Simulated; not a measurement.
Band structure of MgO

```xyz
2
Lattice="0.0000 2.1351 2.1351 2.1351 0.0000 2.1351 2.1351 2.1351 0.0000" Properties=species:S:1:pos:R:3 pbc="T T T"
Mg    0.0000    0.0000    0.0000
O     2.1351    2.1351    2.1351
```

Atoms are numbered in the order listed.

The cell is a measured one (Crystallography Open Database entry 9006462); the temperature and pressure of the measurement aren't taken into account, and nothing was relaxed. It was measured hot, at 1305 K.

Method: DFT, PBE, all-electron LAPW, scalar-relativistic.

Sampling and basis: a Γ-centred 11×11×11 k mesh, Fermi–Dirac smearing of 0.01 eV, basis error target 1 meV/atom, no spin polarisation.

Points in fractions of the reciprocal vectors of this cell: Γ (0, 0, 0), X (0.5, 0, 0.5), U (0.625, 0.25, 0.625), K (0.375, 0.375, 0.75), L (0.5, 0.5, 0.5), W (0.5, 0.25, 0.75). The path joins them by straight lines in the order Γ–X–U–K–Γ–L–W–X; legs that retrace an earlier one aren't tabulated. Energies are in eV from the top of the valence band.

**Question.** Is there a gap, and where are the band edges?

**Answer.** 4.35 eV, direct at Γ.

**Question.** List the levels between -5 and 5 eV at the symmetry points.

**Answer.** 
Γ: 0.00 (×3), 4.35
X: -3.89, -1.28 (×2)
U: -3.32, -2.59, -1.08
K: -3.32, -2.59, -1.08
L: -4.43, -0.61 (×2)
W: -2.81 (×2), -1.69

Kohn–Sham gaps of semilocal functionals usually fall short of measured ones.

The run behind this (2 atoms in its input) took 8.7 s of wall time on one thread (processor not recorded). The program was a development build.
